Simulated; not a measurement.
# PtSeS: further runs on a relaxed guess, part 3 of 4

Aim: for this structure of PtSeS, fit an equation of state.

DFT PBE, scalar-relativistic, plane waves, PAW. The steps go on from the part before.

### 12 The cell scaled to 1.10 of its volume

The input, input.yaml:

```yaml
crystal:
  lattice:
    - [3.7103705801, 2.9e-09, 0.0]
    - [-1.8551852926, 3.2132751784, 0.0]
    - [0.0, 0.0, 6.7504714604]
  atoms:
    - { symbol: Pt, position: [0.3333333333, 0.6666666667, 0.0064634015] }
    - { symbol: Se, position: [0.0, 0.0, 0.8064337785] }
    - { symbol: S, position: [0.6666666667, 0.3333333333, 0.18710281] }
basis:
  ecutwfc: 420
kpoints:
  mp_grid: { grid: [12, 12, 4] }
hamiltonian:
  xc: pbe
scf:
  occupations: { method: gaussian, width: 0.02 }
output:
  forces: true
  stress: true
  eigenvalues: true
relax:
  adjacent_minimum: "off"
  f_tol: 0.01
  max_steps: 30
  cell: { stress_tol: 0.1, fix: [volume] }
```

Started as:

```console
$ dft run input.yaml --threads 1 --pin off --max-ram 2560MiB --backend cpu --events-out ev --progress --plain --runs-dir out
```

Log:

```text
Warning: RAYON_NUM_THREADS=1 ignored (pool sized by the plan → 1); use --threads N
Engine: dft, x86_64-unknown-linux-gnu
Pseudopotentials: kind: paw
Pseudopotential: Pt, paw, valence charge 18, recommended cutoff 420 eV (normal), Pt.paw
Pseudopotential: Se, paw, valence charge 16, recommended cutoff 420 eV (normal), Se.paw
Pseudopotential: S, paw, valence charge 6, recommended cutoff 420 eV (normal), S.paw
Functional definition: PBE
  parameter kappa = 0.804
  parameter beta = 0.06672455060314922
  exchange = pbe_x(kappa = kappa, mu = beta*pi^2/3)
  correlation = pbe_c(beta = beta)
Crystal: 3 atoms, lattice volume = 80.482 Å³
Basis set: ecut = 420 eV, 1559 PW (Γ), exchange–correlation on 50×50×96 points (8 copies of the dense FFT grid, shifted against one another)
Bands: 24, of which v1, the nominal top of the filled ones, is band 20 counted from 1 (19 counted from 0)
Symmetry: 6 space group operations
Space group: P3m1 (ITA 156), of the structure as read, at distance tolerance 4.3e-5 Å
k-points: 69 of 576 (time reversal used)
Non-local potential: Pt, projectors of the file, l = 0: 3, l = 1: 2, l = 2: 2, l = 3: 1
Non-local potential: Se, projectors of the file, l = 0: 2, l = 1: 2, l = 2: 3, l = 3: 1
Non-local potential: S, projectors of the file, l = 0: 2, l = 1: 2, l = 2: 2
PAW form: soft (Blöchl's): semilocal exchange-correlation on the pseudo side does not see the compensation charge
PAW one-centre angular grid: Pt, 590 points (default); XC on 64 Gauss nodes
PAW one-centre angular grid: Se, 590 points (default); XC on 64 Gauss nodes
PAW one-centre angular grid: S, 110 points (default); XC on 64 Gauss nodes
Initial density: superposition of atomic densities (neutral atoms: chi_scale 0, normalization atom), corrected by the library's trained network
Initial wavefunctions: pseudopotential atomic-orbital guess
Functional: x = pbe(κ = 0.804, μ = 0.2195149727645171), c = pbe(β = 0.06672455060314922)
SCF iter   1: F=—  HF=-18895.240413 eV  |F-HF|=—  |Δ(HF+E_count)|=         —  Δρ=2.74e-3  dr2=2.10e-2  ethr=1.77e-3  ⟨swp⟩=6.1  Hψ=7522  notcnv=0
preconditioner: auto → Resta (q_TF=auto, 2.428 Å⁻¹)  ε∞=5.8  [insulator: Δε(μ)=1.195 eV  Ē_g=8.817 eV  σ=0.020 eV  W_gap=1.00  n_scr=22 (ndim 8)  ℏωp=19.4 eV  f_vac=0.253  D(μ)=0.00/eV (n_scr^D=0)  ε∞_Penn≈5.8]
SCF iter   2: F=—  HF=-18895.238356 eV  |F-HF|=—  |Δ(HF+E_count)|=   2.06e-3  Δρ=1.40e-3  dr2=1.53e-3  ethr=5.25e-5  ⟨swp⟩=2.0  Hψ=2925  notcnv=0
SCF iter   3: F=—  HF=-18895.238285 eV  |F-HF|=—  |Δ(HF+E_count)|=   7.04e-5  Δρ=6.73e-4  dr2=5.67e-4  ethr=3.82e-6  ⟨swp⟩=2.5  Hψ=2658  notcnv=0
SCF iter   4: F=—  HF=-18895.238301 eV  |F-HF|=—  |Δ(HF+E_count)|=   1.56e-5  Δρ=1.54e-4  dr2=3.13e-5  ethr=1.42e-6  ⟨swp⟩=2.0  Hψ=2646  notcnv=0
SCF iter   5: F=—  HF=-18895.238366 eV  |F-HF|=—  |Δ(HF+E_count)|=   6.47e-5  Δρ=8.32e-5  dr2=1.01e-5  ethr=7.82e-8  ⟨swp⟩=2.0  Hψ=2753  notcnv=0
SCF iter   6: F=—  HF=-18895.238372 eV  |F-HF|=—  |Δ(HF+E_count)|=   6.45e-6  Δρ=6.13e-5  dr2=5.09e-6  ethr=2.51e-8  ⟨swp⟩=2.0  Hψ=2298  notcnv=0
SCF iter   7: F=—  HF=-18895.238372 eV  |F-HF|=—  |Δ(HF+E_count)|=   2.76e-7  Δρ=1.70e-5  dr2=2.73e-7  ethr=1.27e-8  ⟨swp⟩=2.0  Hψ=2092  notcnv=0
SCF iter   8: F=-18895.238373 eV  HF=-18895.238373 eV  |F-HF|=3.64e-8  |Δ(HF+E_count)|=   4.35e-7  Δρ=4.10e-6  dr2=1.97e-8  ethr=2.50e-10  ⟨swp⟩=6.0  Hψ=6978  notcnv=0
SCF 1 converged in 8 iterations: F = -18895.238373 eV  dr2 = 1.97e-8
relax step   1: F+E_penalty+E_count = -18895.23837289 eV  Δ(F+E_penalty+E_count) = +0.000e0 eV  max|allowed force component| = 4.792e-1 eV/Å  Δτ_max = 0.0000 Å  P = -3.241 GPa  Ω = 80.482 Å³  fix = [volume]  reactions: volume -3.241 GPa  (8 SCF iters, dr2 threshold 1.00e-7 eV, accepted)
Basis set: ecut = 420 eV, 1547 PW (Γ), exchange–correlation on 50×50×96 points (8 copies of the dense FFT grid, shifted against one another)
Initial density: handed on by an earlier stage of this run
Initial wavefunctions: those handed on with the density
iter 1 solved again at ethr=4.99e-5 eV; its pass at ethr=3.10e-3 eV (dr2=2.00e-2 eV) is discarded
SCF iter   1: F=—  HF=-18895.259051 eV  |F-HF|=—  |Δ(HF+E_count)|=         —  Δρ=5.35e-3  dr2=1.94e-2  ethr=4.99e-5  ⟨swp⟩=2.0  Hψ=9426  notcnv=0
preconditioner: auto → Resta (q_TF=auto, 2.428 Å⁻¹)  ε∞=5.5  [insulator: Δε(μ)=1.285 eV  Ē_g=9.103 eV  σ=0.020 eV  W_gap=1.00  n_scr=22 (ndim 8)  ℏωp=19.4 eV  f_vac=0.280  D(μ)=0.00/eV (n_scr^D=0)  ε∞_Penn≈5.5]
SCF iter   2: F=—  HF=-18895.255643 eV  |F-HF|=—  |Δ(HF+E_count)|=   3.41e-3  Δρ=2.80e-3  dr2=3.96e-3  ethr=4.84e-5  ⟨swp⟩=2.5  Hψ=2428  notcnv=0
SCF iter   3: F=—  HF=-18895.255181 eV  |F-HF|=—  |Δ(HF+E_count)|=   4.62e-4  Δρ=1.15e-3  dr2=9.80e-4  ethr=9.90e-6  ⟨swp⟩=2.1  Hψ=2517  notcnv=0
SCF iter   4: F=—  HF=-18895.255173 eV  |F-HF|=—  |Δ(HF+E_count)|=   7.89e-6  Δρ=2.84e-4  dr2=8.83e-5  ethr=2.45e-6  ⟨swp⟩=2.2  Hψ=2524  notcnv=0
SCF iter   5: F=—  HF=-18895.255179 eV  |F-HF|=—  |Δ(HF+E_count)|=   5.36e-6  Δρ=1.12e-4  dr2=3.26e-5  ethr=2.21e-7  ⟨swp⟩=2.1  Hψ=2405  notcnv=0
SCF iter   6: F=—  HF=-18895.255178 eV  |F-HF|=—  |Δ(HF+E_count)|=   2.99e-7  Δρ=5.24e-5  dr2=5.69e-6  ethr=8.16e-8  ⟨swp⟩=2.4  Hψ=2643  notcnv=0
SCF iter   7: F=—  HF=-18895.255181 eV  |F-HF|=—  |Δ(HF+E_count)|=   2.45e-6  Δρ=1.44e-5  dr2=3.99e-7  ethr=1.42e-8  ⟨swp⟩=2.0  Hψ=2345  notcnv=0
SCF iter   8: F=-18895.255181 eV  HF=-18895.255181 eV  |F-HF|=5.31e-8  |Δ(HF+E_count)|=   3.01e-7  Δρ=5.28e-6  dr2=4.04e-8  ethr=7.50e-10  ⟨swp⟩=6.2  Hψ=7225  notcnv=0
SCF 2 converged in 8 iterations: F = -18895.255181 eV  dr2 = 4.04e-8
relax step   2: F+E_penalty+E_count = -18895.25518118 eV  Δ(F+E_penalty+E_count) = -1.681e-2 eV  max|allowed force component| = 4.695e-1 eV/Å  Δτ_max = 0.0792 Å  P = +1.063 GPa  Ω = 80.482 Å³  energy of the carried Pulay correction = +3.609e-18 eV  fix = [volume]  reactions: volume +1.063 GPa  (8 SCF iters, dr2 threshold 3.00e-7 eV, accepted)
iter 1 solved again at ethr=8.50e-6 eV; its pass at ethr=3.10e-3 eV (dr2=3.40e-3 eV) is discarded
SCF iter   1: F=—  HF=-18895.268873 eV  |F-HF|=—  |Δ(HF+E_count)|=         —  Δρ=2.51e-3  dr2=3.70e-3  ethr=8.50e-6  ⟨swp⟩=2.1  Hψ=8729  notcnv=0
preconditioner: auto → Resta (q_TF=auto, 2.428 Å⁻¹)  ε∞=5.6  [insulator: Δε(μ)=1.262 eV  Ē_g=9.017 eV  σ=0.020 eV  W_gap=1.00  n_scr=22 (ndim 8)  ℏωp=19.4 eV  f_vac=0.270  D(μ)=0.00/eV (n_scr^D=0)  ε∞_Penn≈5.6]
SCF iter   2: F=—  HF=-18895.268219 eV  |F-HF|=—  |Δ(HF+E_count)|=   6.54e-4  Δρ=1.33e-3  dr2=7.83e-4  ethr=8.50e-6  ⟨swp⟩=2.3  Hψ=2354  notcnv=0
SCF iter   3: F=—  HF=-18895.268110 eV  |F-HF|=—  |Δ(HF+E_count)|=   1.08e-4  Δρ=4.95e-4  dr2=2.39e-4  ethr=1.96e-6  ⟨swp⟩=2.0  Hψ=2433  notcnv=0
SCF iter   4: F=—  HF=-18895.268071 eV  |F-HF|=—  |Δ(HF+E_count)|=   3.99e-5  Δρ=1.28e-4  dr2=1.93e-5  ethr=5.97e-7  ⟨swp⟩=2.6  Hψ=2568  notcnv=0
SCF iter   5: F=—  HF=-18895.268072 eV  |F-HF|=—  |Δ(HF+E_count)|=   1.86e-6  Δρ=5.81e-5  dr2=8.63e-6  ethr=4.81e-8  ⟨swp⟩=2.6  Hψ=2716  notcnv=0
SCF iter   6: F=—  HF=-18895.268072 eV  |F-HF|=—  |Δ(HF+E_count)|=   9.03e-7  Δρ=2.51e-5  dr2=1.12e-6  ethr=2.16e-8  ⟨swp⟩=2.7  Hψ=2776  notcnv=0
SCF iter   7: F=-18895.268072 eV  HF=-18895.268072 eV  |F-HF|=7.44e-8  |Δ(HF+E_count)|=   5.97e-7  Δρ=6.47e-6  dr2=5.93e-8  ethr=7.50e-10  ⟨swp⟩=6.8  Hψ=7223  notcnv=0
SCF 3 converged in 7 iterations: F = -18895.268072 eV  dr2 = 5.93e-8
relax step   3: F+E_penalty+E_count = -18895.26807222 eV  Δ(F+E_penalty+E_count) = -1.289e-2 eV  max|allowed force component| = 3.579e-2 eV/Å  Δτ_max = 0.0327 Å  P = -0.384 GPa  Ω = 80.482 Å³  energy of the carried Pulay correction = -5.413e-18 eV  fix = [volume]  reactions: volume -0.384 GPa  (7 SCF iters, dr2 threshold 3.00e-7 eV, accepted)
iter 1 solved again at ethr=2.34e-7 eV; its pass at ethr=3.10e-3 eV (dr2=9.37e-5 eV) is discarded
SCF iter   1: F=—  HF=-18895.268582 eV  |F-HF|=—  |Δ(HF+E_count)|=         —  Δρ=4.18e-4  dr2=5.03e-5  ethr=2.34e-7  ⟨swp⟩=3.3  Hψ=9716  notcnv=0
preconditioner: auto → Resta (q_TF=auto, 2.428 Å⁻¹)  ε∞=5.6  [insulator: Δε(μ)=1.291 eV  Ē_g=9.024 eV  σ=0.020 eV  W_gap=1.00  n_scr=22 (ndim 8)  ℏωp=19.4 eV  f_vac=0.272  D(μ)=0.00/eV (n_scr^D=0)  ε∞_Penn≈5.6]
SCF iter   2: F=—  HF=-18895.268567 eV  |F-HF|=—  |Δ(HF+E_count)|=   1.53e-5  Δρ=2.20e-4  dr2=1.42e-5  ethr=1.26e-7  ⟨swp⟩=2.0  Hψ=2354  notcnv=0
SCF iter   3: F=—  HF=-18895.268569 eV  |F-HF|=—  |Δ(HF+E_count)|=   2.73e-6  Δρ=7.62e-5  dr2=5.14e-6  ethr=3.54e-8  ⟨swp⟩=3.0  Hψ=2967  notcnv=0
SCF iter   4: F=-18895.268569 eV  HF=-18895.268569 eV  |F-HF|=1.03e-7  |Δ(HF+E_count)|=   4.88e-7  Δρ=1.40e-5  dr2=1.33e-7  ethr=3.45e-10  ⟨swp⟩=4.3  Hψ=7607  notcnv=0
SCF 4 converged in 4 iterations: F = -18895.268569 eV  dr2 = 1.33e-7
relax step   4: F+E_penalty+E_count = -18895.26856906 eV  Δ(F+E_penalty+E_count) = -4.968e-4 eV  max|allowed force component| = 1.255e-2 eV/Å  Δτ_max = 0.0019 Å  P = -0.181 GPa  Ω = 80.482 Å³  energy of the carried Pulay correction = +3.609e-18 eV  fix = [volume]  reactions: volume -0.181 GPa  (4 SCF iters, dr2 threshold 1.38e-7 eV, accepted)
iter 1 solved again at ethr=2.75e-8 eV; its pass at ethr=3.10e-3 eV (dr2=1.10e-5 eV) is discarded
SCF iter   1: F=—  HF=-18895.268617 eV  |F-HF|=—  |Δ(HF+E_count)|=         —  Δρ=1.38e-4  dr2=6.45e-6  ethr=2.75e-8  ⟨swp⟩=3.0  Hψ=9143  notcnv=0
preconditioner: auto → Resta (q_TF=auto, 2.428 Å⁻¹)  ε∞=5.6  [insulator: Δε(μ)=1.295 eV  Ē_g=9.028 eV  σ=0.020 eV  W_gap=1.00  n_scr=22 (ndim 8)  ℏωp=19.4 eV  f_vac=0.272  D(μ)=0.00/eV (n_scr^D=0)  ε∞_Penn≈5.6]
SCF iter   2: F=—  HF=-18895.268601 eV  |F-HF|=—  |Δ(HF+E_count)|=   1.60e-5  Δρ=7.36e-5  dr2=1.85e-6  ethr=1.61e-8  ⟨swp⟩=2.1  Hψ=2401  notcnv=0
SCF iter   3: F=—  HF=-18895.268601 eV  |F-HF|=—  |Δ(HF+E_count)|=   3.40e-7  Δρ=2.89e-5  dr2=5.25e-7  ethr=4.63e-9  ⟨swp⟩=2.6  Hψ=2512  notcnv=0
SCF iter   4: F=—  HF=-18895.268601 eV  |F-HF|=—  |Δ(HF+E_count)|=   9.07e-8  Δρ=5.30e-6  dr2=2.02e-8  ethr=1.31e-9  ⟨swp⟩=2.1  Hψ=2289  notcnv=0
SCF iter   5: F=-18895.268601 eV  HF=-18895.268601 eV  |F-HF|=1.04e-9  |Δ(HF+E_count)|=   2.84e-8  Δρ=1.46e-6  dr2=5.00e-9  ethr=2.46e-11  ⟨swp⟩=5.0  Hψ=6552  notcnv=0
SCF 5 converged in 5 iterations: F = -18895.268601 eV  dr2 = 5.00e-9
relax step   5: F+E_penalty+E_count = -18895.26860106 eV  Δ(F+E_penalty+E_count) = -3.200e-5 eV  max|allowed force component| = 9.098e-4 eV/Å  Δτ_max = 0.0011 Å  P = -0.099 GPa  Ω = 80.482 Å³  energy of the carried Pulay correction = +3.609e-18 eV  fix = [volume]  reactions: volume -0.099 GPa  (5 SCF iters, dr2 threshold 9.84e-9 eV, accepted)
Initial wavefunctions: pseudopotential atomic-orbital guess (no wavefunctions were taken with the density)
iter 1 solved again at ethr=1.54e-7 eV; its pass at ethr=3.10e-3 eV (dr2=6.17e-5 eV) is discarded
SCF iter   1: F=—  HF=-18895.265950 eV  |F-HF|=—  |Δ(HF+E_count)|=         —  Δρ=2.60e-4  dr2=1.79e-6  ethr=1.54e-7  ⟨swp⟩=3.7  Hψ=12050  notcnv=0
preconditioner: auto → Resta (q_TF=auto, 2.428 Å⁻¹)  ε∞=5.6  [insulator: Δε(μ)=1.293 eV  Ē_g=9.025 eV  σ=0.020 eV  W_gap=1.00  n_scr=22 (ndim 8)  ℏωp=19.4 eV  f_vac=0.272  D(μ)=0.00/eV (n_scr^D=0)  ε∞_Penn≈5.6]
SCF iter   2: F=—  HF=-18895.267780 eV  |F-HF|=—  |Δ(HF+E_count)|=   1.83e-3  Δρ=1.31e-4  dr2=3.35e-7  ethr=4.47e-9  ⟨swp⟩=3.1  Hψ=3264  notcnv=0
SCF iter   3: F=—  HF=-18895.268558 eV  |F-HF|=—  |Δ(HF+E_count)|=   7.78e-4  Δρ=2.28e-5  dr2=4.70e-8  ethr=8.37e-10  ⟨swp⟩=3.1  Hψ=3132  notcnv=0
SCF iter   4: F=—  HF=-18895.268581 eV  |F-HF|=—  |Δ(HF+E_count)|=   2.35e-5  Δρ=7.51e-6  dr2=1.94e-8  ethr=1.18e-10  ⟨swp⟩=2.3  Hψ=2440  notcnv=0
SCF iter   5: F=—  HF=-18895.268584 eV  |F-HF|=—  |Δ(HF+E_count)|=   2.22e-6  Δρ=1.21e-6  dr2=2.89e-9  ethr=4.84e-11  ⟨swp⟩=2.1  Hψ=2329  notcnv=0
SCF iter   6: F=—  HF=-18895.268584 eV  |F-HF|=—  |Δ(HF+E_count)|=   2.45e-8  Δρ=4.95e-7  dr2=6.33e-10  ethr=7.23e-12  ⟨swp⟩=2.3  Hψ=2285  notcnv=0
SCF iter   7: F=—  HF=-18895.268584 eV  |F-HF|=—  |Δ(HF+E_count)|=  8.91e-10  Δρ=2.67e-7  dr2=1.86e-10  ethr=1.58e-12  ⟨swp⟩=2.1  Hψ=2194  notcnv=0
SCF iter   8: F=-18895.268584 eV  HF=-18895.268584 eV  |F-HF|=6.18e-11  |Δ(HF+E_count)|=  3.02e-10  Δρ=1.21e-7  dr2=3.95e-11  ethr=1.00e-12  ⟨swp⟩=4.6  Hψ=5281  notcnv=0
SCF 6 converged in 8 iterations: F = -18895.268584 eV  dr2 = 3.95e-11
relax step   6: F+E_penalty+E_count = -18895.26858370 eV  Δ(F+E_penalty+E_count) = +1.736e-5 eV  max|allowed force component| = 8.726e-4 eV/Å  Δτ_max = 0.0000 Å  P = -0.099 GPa  Ω = 80.482 Å³  fix = [volume]  reactions: volume -0.099 GPa  stress off target by 2.33e-4 GPa on what of the cell is left free  SCF on the basis re-selected at this cell (its energy is not comparable with the rows above)  (8 SCF iters)
basis re-selected at this cell: Δ(F+E_penalty+E_count) = +1.736e-5 eV, ΔP = +0.001 GPa vs the last step (what re-selecting the basis moved, of the pressure what is left beyond the Pulay correction that the steps carried, after the strain that the cell walked since its last selection, with what the two solves' SCF thresholds leave and, on support functions, any second-order correction that the steps lacked; it is no measure of the basis error at this ecutwfc). This SCF's stress stands 2.33e-4 GPa from its target on what of the cell is left free (relax.cell.stress_tol is 1.00e-1 GPa) and its largest allowed force component is 8.73e-4 eV/Å (relax.f_tol is 1.00e-2 eV/Å): within both
SCF converged after 8 iterations
Free energy (F): -18895.268584 eV
Harris-Foulkes:  -18895.268584 eV  (|F-HF|=6.18e-11)
Internal energy: -18895.268584 eV  (E = F + TS)
E sigma→0 (E₀):  -18895.268584 eV
Fermi energy:    7.110892 eV
--- Per-component energies (eV) ---
  E_band       = -834.601009
  E_kinetic    = 860.283304
  E_local      = -7782.849963  (includes V_loc(G=0)·N_el)
  E_nonlocal   = -367.915804
  E_hartree    = 3509.168761
  E_xc         = -462.251431
  E_vxc        = -487.296458  (∫ρ·V_xc dr)
  E_paw        = -11965.679771  (= ΣΔE_a)
  E_vpaw       = -75.158790  (= ΣTr[D̂ρ^β])
  E_aug_tail   = -0.000383  (compensation charges beyond the density's cutoff)
  E_ewald      = -2686.023297
  E_smearing   = -0.000000  (= −TS)
  E_closure    = 0.000000  (closes the sum)
  Σ components = -18895.268584   (vs F -18895.268584, Δ=0.00e0)
--- Forces (eV/Å), atoms counted from 1 ---
  atom   1  Pt    -0.00000000    -0.00000000     0.00087238
  atom   2  Se     0.00000000     0.00000000    -0.00041780
  atom   3  S     -0.00000000    -0.00000000    -0.00045523
  max |Σ_I F_I| component: 6.45e-7 eV/Å
--- Stress (GPa, compression-positive) ---
       -0.098458      -0.000000      -0.000000
       -0.000000      -0.098458       0.000000
       -0.000000       0.000000      -0.098807
  P = ⅓ Tr σ = -0.0986 GPa (-0.986 kbar)
--- Band table (eV; the first three rows and the last of 69) ---
  k-point 0: bands = ["-92.0946", "-46.3205", "-46.3205", "-46.2308", "-41.0031", "-41.0031", "-40.9659", "-40.9659", "-40.9517", "-7.6181", "-5.5771", "1.0992", "1.0992", "1.2373", "3.5447", "3.5447", "5.2011", "6.0716", "6.2165", "6.2165", "9.3981", "9.3981", "11.1152", "12.1468"]
  k-point 1: bands = ["-92.0946", "-46.3205", "-46.3205", "-46.2308", "-41.0031", "-41.0031", "-40.9659", "-40.9659", "-40.9517", "-7.6119", "-5.5928", "1.0994", "1.0994", "1.3079", "3.5445", "3.5445", "5.2170", "5.8506", "6.2127", "6.2127", "9.4088", "9.4088", "11.5785", "12.2117"]
  k-point 2: bands = ["-92.0946", "-46.3205", "-46.3205", "-46.2308", "-41.0031", "-41.0031", "-40.9659", "-40.9659", "-40.9517", "-7.6057", "-5.6086", "1.0997", "1.0997", "1.3819", "3.5443", "3.5443", "5.2491", "5.6240", "6.2089", "6.2089", "9.4196", "9.4196", "12.0211", "12.6577"]
  k-point 68: bands = ["-92.0943", "-46.3304", "-46.3295", "-46.2293", "-41.0031", "-41.0026", "-40.9662", "-40.9655", "-40.9513", "-6.0170", "-5.6718", "1.1051", "1.3519", "1.4959", "2.8608", "3.0786", "3.7637", "4.2434", "5.3565", "5.5881", "8.1582", "8.6305", "13.0003", "14.3674"]
--- Relaxed structure (5 steps of the walk, 5 accepted, 1 SCFs on fresh bases) ---
  F+E_penalty+E_count = -18895.26858370 eV   max|allowed force component| = 8.726e-4 eV/Å   (the final SCF, on the basis selected at the relaxed cell)
  cell:  # Å, volume = 80.4821 Å³
    - [3.663327489358438, 2.8851926171219757e-9, 8.82720856879197e-34]
    - [-1.8316637471778692, 3.172534666723679, -2.0317286685248284e-32]
    - [1.6059803044511687e-33, -4.1755487915730385e-32, 6.924958756884852]
  atoms:
    - { symbol: Pt, position: [0.33333333333333326, 0.6666666666666666, 0.006275467643645215] }
    - { symbol: Se, position: [-7.017643553879222e-33, -9.548243537045411e-33, 0.8135330491252672] }
    - { symbol: S, position: [0.6666666666666665, 0.3333333333333333, 0.18019147323108745] }
```

Wall time 38 s (1 thread of Intel Xeon 6975P-C (Granite Rapids), shared host); peak memory 0.5 GiB.

Relaxation path:

```
step  energy from step 1 (eV/cell)  largest force component (eV/Å)  pressure (GPa)  volume (Å³)
   1                        0.0000                          0.4792           -3.24        80.48
   2                       -0.0168                          0.4695            1.06        80.48
   3                       -0.0297                          0.0358           -0.38        80.48
   4                       -0.0302                          0.0125           -0.18        80.48
   5                       -0.0302                          0.0009           -0.10        80.48
   6                       -0.0302                          0.0009           -0.10        80.48
```

Step 1 is the start. Step 6 repeats the geometry before it on a plane-wave basis chosen anew for that cell, so its energy need not be comparable with the rows above.

|  | before | after | change |
| --- | --- | --- | --- |
| a (Å) | 3.710 | 3.663 | -1.3 % |
| b (Å) | 3.710 | 3.663 | -1.3 % |
| c (Å) | 6.750 | 6.925 | +2.6 % |
| volume (Å³/atom) | 26.83 | 26.83 | 0.0 % |
| shortest distance (Å) | 2.465 | 2.434 | -1.3 % |
| space group (0.01 Å) | P3m1 | P3m1 | same |

Forces and stress were held to the start's 6 operations: a distortion of lower symmetry was not tested.

(Continued in part 4 of 4.)
